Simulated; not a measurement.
# Convergence of CsAu

```yaml
crystal:
  lattice:
    - [4.28285, 0.00000, 0.00000]
    - [0.00000, 4.28285, 0.00000]
    - [0.00000, 0.00000, 4.28285]
  atoms:
    - { symbol: Cs, position: [0.00000, 0.00000, 0.00000] }
    - { symbol: Au, position: [0.50000, 0.50000, 0.50000] }
```

Atoms are numbered in the order listed.

Conventional cell: a = 4.283 Å, b = 4.283 Å, c = 4.283 Å, α = 90.00°, β = 90.00°, γ = 90.00°. Around Cs (atom 1) lie 8 Au at 3.71 Å. Au (atom 2) has 8 Cs at 3.71 Å as nearest neighbours.

Structure from Materials Project entry mp-2667 (possibly hypothetical), not relaxed further.

Spin–orbit coupling is left out, though it moves levels of the heavy atoms by tenths of an eV or more.

All numbers below come from DFT, LDA, PAW with the program's default frozen-core files, scalar-relativistic.

Numerical set-up: a Γ-centred 7×7×7 k mesh, Fermi–Dirac smearing of 0.02 eV, cutoff 420 eV, no spin polarisation; the PAW files were made with PBE, and the program remakes their frozen cores for this functional. One setting is then changed at a time.

P includes the program's estimate of the Pulay (finite-basis) term, listed apart; without it the pressure would be far more sensitive to the cutoff.

| PAW cutoff (eV) | free energy less the base's (meV/atom) | P (GPa) | Pulay term in P (GPa) | gap on the mesh (eV) |
| --- | --- | --- | --- | --- |
| 420 (base) | 0.0 | -2.31 | 0.01 | 1.615 |
| 250 | 676 | ? | 19.77 | 1.614 |
| 300 | 61.9 | -2.32 | 2.71 | 1.614 |
| 350 | ? | -2.30 | 0.18 | 1.615 |
| 500 | -0.4 | -2.31 | 0.00 | 1.615 |
| 600 | -0.5 | -2.31 | 0.00 | 1.615 |

Question: Give the missing entry: row "250", column "P (GPa)".

Answer: -2.19.

Question: What belongs in the row "350", column "free energy less the base's (meV/atom)"?

Answer: 2.4.

Timing: 6 timed runs behind this (inputs of 2 atoms) needed 3.5 to 13 s of wall time each (median 4.2 s), on one thread of Arm Neoverse V1 (where recorded). Some hosts were shared with other jobs. The program was a development build.
